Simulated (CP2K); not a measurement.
# ZrSe2 (P-3m1) in CP2K: a series of runs, part 3 of 3

CP2K 2026.2. The steps go on from the part before.

### 7 Band structure, TB-mBJ

The input, zrse2_bands.inp:

```
&GLOBAL
  PROJECT zrse2_bands
  RUN_TYPE ENERGY
  PRINT_LEVEL LOW
&END GLOBAL
&FORCE_EVAL
  METHOD QS
  &DFT
    BASIS_SET_FILE_NAME BASIS_MOLOPT_UZH
    POTENTIAL_FILE_NAME POTENTIAL_UZH
    &MGRID
      CUTOFF 700
      REL_CUTOFF 60
      NGRIDS 5
    &END MGRID
    &QS
      METHOD GPW
      EPS_DEFAULT 1.0E-10
    &END QS
    &KPOINTS
      SCHEME MONKHORST-PACK 8 8 5
      GAMMA_CENTERED T
      SYMMETRY T
      SYMMETRY_BACKEND SPGLIB
    &END KPOINTS
    &SCF
      SCF_GUESS ATOMIC
      EPS_SCF 1.0E-6
      MAX_SCF 100
      ADDED_MOS 15
      CHOLESKY OFF
      EPS_EIGVAL 1.0E-7
      &DIAGONALIZATION ON
        ALGORITHM STANDARD
      &END DIAGONALIZATION
      &MIXING ON
        METHOD BROYDEN_MIXING
        ALPHA 0.4
        BETA 1.5
        NBUFFER 8
      &END MIXING
      &SMEAR ON
        METHOD FERMI_DIRAC
        ELECTRONIC_TEMPERATURE [K] 580.226
      &END SMEAR
    &END SCF
    &XC
      &XC_FUNCTIONAL
        &MGGA_X_TB09
        &END MGGA_X_TB09
        &LDA_C_PW
        &END LDA_C_PW
      &END XC_FUNCTIONAL
    &END XC
    &PRINT
      &KPOINTS ON
      &END KPOINTS
      &MULLIKEN ON
      &END MULLIKEN
      &MO ON
        ENERGIES T
        OCCUPATION_NUMBERS T
        &EACH
          QS_SCF 0
        &END EACH
        ADD_LAST NUMERIC
      &END MO
      &BAND_STRUCTURE
        FILE_NAME bands.bs
        ADDED_MOS 2
        &KPOINT_SET
          UNITS B_VECTOR
          NPOINTS 6
          SPECIAL_POINT GAMMA 0.00000000 0.00000000 0.00000000
          SPECIAL_POINT M 0.50000000 0.00000000 0.00000000
          SPECIAL_POINT K 0.33333333 0.33333333 0.00000000
          SPECIAL_POINT GAMMA 0.00000000 0.00000000 0.00000000
          SPECIAL_POINT A 0.00000000 0.00000000 0.50000000
          SPECIAL_POINT L 0.50000000 0.00000000 0.50000000
          SPECIAL_POINT H 0.33333333 0.33333333 0.50000000
          SPECIAL_POINT A 0.00000000 0.00000000 0.50000000
        &END KPOINT_SET
        &KPOINT_SET
          UNITS B_VECTOR
          NPOINTS 6
          SPECIAL_POINT L 0.50000000 0.00000000 0.50000000
          SPECIAL_POINT M 0.50000000 0.00000000 0.00000000
        &END KPOINT_SET
        &KPOINT_SET
          UNITS B_VECTOR
          NPOINTS 6
          SPECIAL_POINT K 0.33333333 0.33333333 0.00000000
          SPECIAL_POINT H 0.33333333 0.33333333 0.50000000
        &END KPOINT_SET
      &END BAND_STRUCTURE
    &END PRINT
  &END DFT
  &SUBSYS
    &CELL
      ABC 3.7980000000 3.7980000000 6.1920000000
      ALPHA_BETA_GAMMA 90.0000000000 90.0000000000 119.9999999998
      PERIODIC XYZ
    &END CELL
    &COORD
      Zr  0.0000000000 0.0000000000 0.0000000000
      Se  1.8990000002 1.0963881611 4.6440000000
      Se  -0.0000000002 2.1927763225 1.5480000000
    &END COORD
    &KIND Zr
      BASIS_SET TZVP-MOLOPT-PBE-GTH-q12
      POTENTIAL GTH-PBE-q12
    &END KIND
    &KIND Se
      BASIS_SET TZVP-MOLOPT-PBE-GTH-q6
      POTENTIAL GTH-PBE-q6
    &END KIND
    &PRINT
      &ATOMIC_COORDINATES ON
      &END ATOMIC_COORDINATES
      &CELL ON
      &END CELL
    &END PRINT
  &END SUBSYS
  &PRINT
    &FORCES ON
    &END FORCES
  &END PRINT
&END FORCE_EVAL
```

Potentials or basis: POTENTIAL_UZH Zr GTH-PBE-q12, Se GTH-PBE-q6; TZVP-MOLOPT-PBE-GTH basis.

The run is started by

```sh
> OMP_NUM_THREADS=2 cp2k.psmp -i zrse2_bands.inp -o zrse2_bands.out
```

The run converged. Its results:

```
Band gap on the k mesh  : 0.47 eV, indirect (least direct gap 1.09 eV)
Band gap along the path : 0.43 eV, indirect (least direct gap 1.09 eV)
Mulliken charges        : Zr +0.49; Se -0.24 e
```

Levels at the corners of the path, in eV from the valence-band top:
```
point  band 9  band 10  band 11  band 12  band 13  band 14  band 15  band 16
    Γ   -2.82    -0.06    -0.06     0.00     1.09     1.09     1.66     4.37
    M   -2.69    -2.60    -2.09    -1.34     0.63     2.58     2.96     4.97
    K   -3.55    -2.30    -2.30    -1.71     1.79     2.68     2.68     4.13
    Γ   -2.82    -0.06    -0.06     0.00     1.09     1.09     1.66     4.37
    A   -2.78    -2.03    -0.23    -0.23     1.06     1.06     2.07     4.78
    L   -2.77    -2.57    -1.03    -0.94     0.43     2.57     2.94     4.52
    H   -3.32    -2.32    -2.06    -2.06     1.85     2.29     2.29     4.94
    A   -2.78    -2.03    -0.23    -0.23     1.06     1.06     2.07     4.78
    L   -2.77    -2.57    -1.03    -0.94     0.43     2.57     2.94     4.52
    M   -2.69    -2.60    -2.09    -1.34     0.63     2.58     2.96     4.97
    K   -3.55    -2.30    -2.30    -1.71     1.79     2.68     2.68     4.13
    H   -3.32    -2.32    -2.06    -2.06     1.85     2.29     2.29     4.94
```

Caveat: Mulliken charges move with the basis; this is a model potential without an energy functional, so only levels have meaning; the potentials were made for another functional, which shifts forces and pressure; the basis of atomic orbitals isn't converged, which shifts pressures, moduli and gaps.

### 8 The runs side by side

```csv
level,potentials or basis,spin,smearing,EPS_DEFAULT,k points reduced by the point group,NGRIDS,points a segment of the path (NPOINTS),bands added on the path,gap on the mesh (eV),pressure (GPa),largest force (eV/Å)
PBE,"POTENTIAL_UZH Zr GTH-PBE-q12, Se GTH-PBE-q6; TZVP-MOLOPT-PBE-GTH basis",off,fermi-dirac 0.05 eV,1.0E-10,yes,5,10,2,0.42,2.7,0.40
PBE,"GTH_SOC_POTENTIALS Zr GTH-PBE-q12, Se GTH-PBE-q6; TZVP-MOLOPT-PBE-GTH basis","SOC, no magnetisation",fermi-dirac 0.05 eV,1.0E-9,-,5,6,6,-,2.2,0.35
LDA,"GTH_POTENTIALS Zr GTH-PADE-q12, Se GTH-PADE-q6; TZVP-MOLOPT-PBE-GTH basis",off,fermi-dirac 0.05 eV,1.0E-9,yes,4,8,4,0.33,-3.0,0.06
PBEsol,"POTENTIAL_UZH Zr GTH-PBE-q12, Se GTH-PBE-q6; TZVP-MOLOPT-PBE-GTH basis",off,fermi-dirac 0.1 eV,1.0E-9,yes,4,8,6,0.34,0.3,0.33
r2SCAN,"POTENTIAL_UZH Zr GTH-SCAN-q12, Se GTH-SCAN-q6; TZVP-MOLOPT-SCAN-GTH basis",off,fermi-dirac 0.01 eV,1.0E-9,yes,5,10,4,0.74,1.4,0.17
TB-mBJ,"POTENTIAL_UZH Zr GTH-PBE-q12, Se GTH-PBE-q6; TZVP-MOLOPT-PBE-GTH basis",off,fermi-dirac 0.05 eV,1.0E-10,yes,5,6,2,0.47,-,-
```

Alike in all rows: task band structure; cell as given; k mesh 8 × 8 × 5.

Caveats: the basis of atomic orbitals isn't converged, which shifts pressures, moduli and gaps; this functional lacks dispersion, which binds the layers, so the pressure and a relaxed spacing across them are unreliable (some runs); the potentials were made for another functional, which shifts forces and pressure (some runs); this is a model potential without an energy functional, so only levels have meaning (some runs).

Absolute energies hang on the potentials; compare differences alone.

### 9 Against experiment

Step 2. Against the measured gap of ZrSe2, 1.2 eV (indirect; quoted in “Stress-Tuned Optical Transitions in Layered 1T-MX2 (M= Hf, Zr, Sn; X= S, Se) Crystals”, 2022, arxiv:2210.12074), the calculated 0.38 eV is off by -0.82 eV. Spin-orbit coupling on Se, Zr is left out. The value is that of PBE in an atomic basis (POTENTIAL_UZH Zr GTH-PBE-q12, Se GTH-PBE-q6; TZVP-MOLOPT-PBE-GTH basis), whose error adds to the functional's,, without temperature or zero-point motion. Semilocal functionals fall short of measured gaps as a rule.

Step 3. Against the measured gap of ZrSe2, 1.2 eV (indirect; quoted in “Stress-Tuned Optical Transitions in Layered 1T-MX2 (M= Hf, Zr, Sn; X= S, Se) Crystals”, 2022, arxiv:2210.12074), the calculated 0.23 eV is off by -0.97 eV. The value is that of PBE in an atomic basis (GTH_SOC_POTENTIALS Zr GTH-PBE-q12, Se GTH-PBE-q6; TZVP-MOLOPT-PBE-GTH basis), whose error adds to the functional's,, without temperature or zero-point motion. Semilocal functionals fall short of measured gaps as a rule.

Step 4. Against the measured gap of ZrSe2, 1.2 eV (indirect; quoted in “Stress-Tuned Optical Transitions in Layered 1T-MX2 (M= Hf, Zr, Sn; X= S, Se) Crystals”, 2022, arxiv:2210.12074), the calculated 0.29 eV is off by -0.91 eV. Spin-orbit coupling on Se, Zr is left out. The value is that of LDA in an atomic basis (GTH_POTENTIALS Zr GTH-PADE-q12, Se GTH-PADE-q6; TZVP-MOLOPT-PBE-GTH basis), whose error adds to the functional's,, without temperature or zero-point motion. Semilocal functionals fall short of measured gaps as a rule.

Step 5. Against the measured gap of ZrSe2, 1.2 eV (indirect; quoted in “Stress-Tuned Optical Transitions in Layered 1T-MX2 (M= Hf, Zr, Sn; X= S, Se) Crystals”, 2022, arxiv:2210.12074), the calculated 0.30 eV is off by -0.90 eV. Spin-orbit coupling on Se, Zr is left out. The value is that of PBEsol in an atomic basis (POTENTIAL_UZH Zr GTH-PBE-q12, Se GTH-PBE-q6; TZVP-MOLOPT-PBE-GTH basis), whose error adds to the functional's,, without temperature or zero-point motion. Semilocal functionals fall short of measured gaps as a rule.

Step 6. Measured gap of ZrSe2: 1.2 eV (indirect; quoted in “Stress-Tuned Optical Transitions in Layered 1T-MX2 (M= Hf, Zr, Sn; X= S, Se) Crystals”, 2022, arxiv:2210.12074). This calculation gives 0.70 eV (-0.50 eV). Spin-orbit coupling on Se, Zr is left out. The value is that of r2SCAN in an atomic basis (POTENTIAL_UZH Zr GTH-SCAN-q12, Se GTH-SCAN-q6; TZVP-MOLOPT-SCAN-GTH basis), whose error adds to the functional's,, without temperature or zero-point motion.

Step 7. Against the measured gap of ZrSe2, 1.2 eV (indirect; quoted in “Stress-Tuned Optical Transitions in Layered 1T-MX2 (M= Hf, Zr, Sn; X= S, Se) Crystals”, 2022, arxiv:2210.12074), the calculated 0.43 eV is off by -0.77 eV. Spin-orbit coupling on Se, Zr is left out. The value is that of TB-mBJ in an atomic basis (POTENTIAL_UZH Zr GTH-PBE-q12, Se GTH-PBE-q6; TZVP-MOLOPT-PBE-GTH basis), whose error adds to the functional's,, without temperature or zero-point motion.
